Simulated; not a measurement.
Pd under changes of volume

One of the cells (14.750 Å³/atom); the others are scaled copies at fixed shape and fractional positions:

```
Pd
1.0
     0.00000    1.94650    1.94650
     1.94650    0.00000    1.94650
     1.94650    1.94650    0.00000
Pd
1
Direct
  0.00000 0.00000 0.00000
```

- Program: an electronic-structure code
- Functional: r2SCAN
- Potentials or basis: all-electron LAPW, scalar-relativistic
- Cutoff: 266 eV (chosen from the basis error)
- Basis error allowed: 0.001 eV/atom
- k mesh: 12 × 12 × 12
- Occupations: fermi-dirac, width 0.05 eV
- Spin: no spin polarisation

```csv
volume (Å³/atom),energy over the lowest point (meV/atom),pressure (GPa)
13.865,48.29,16.5
14.160,23.18,11.1
14.455,7.50,6.3
14.750,0.08,2.1
15.045,0.00,-1.6
15.340,?,?
15.635,18.22,-7.7
```

Task: What does the run at 15.340 Å³/atom give?

Result: Energy over the lowest point 6.30 meV/atom; pressure -4.9 GPa.

Worked out: A Birch-Murnaghan fit of order 3 (a polynomial in V^(-2/3)) to the other rows has its minimum at 14.90 Å³/atom with B0 = V·E''(V) = 187 GPa and B' = 5.5. It gives 6.29 meV/atom at 15.340 Å³/atom, against the run's 6.30, and -dE/dV = -5.0 GPa, against -4.9.

Energies are extrapolated to zero smearing.

Time and hardware: 7 timed runs behind this (r2SCAN single point) took 5.9 to 6.3 s of wall time each (median 6 s), on one thread of Intel Xeon Platinum 8488C (Sapphire Rapids). Launch command: `dft run input.yaml --threads 1 --pin off --max-ram 3072MiB --backend cpu --events-out ev --progress --plain --runs-dir out`. The hosts were shared, and the program was a development build.
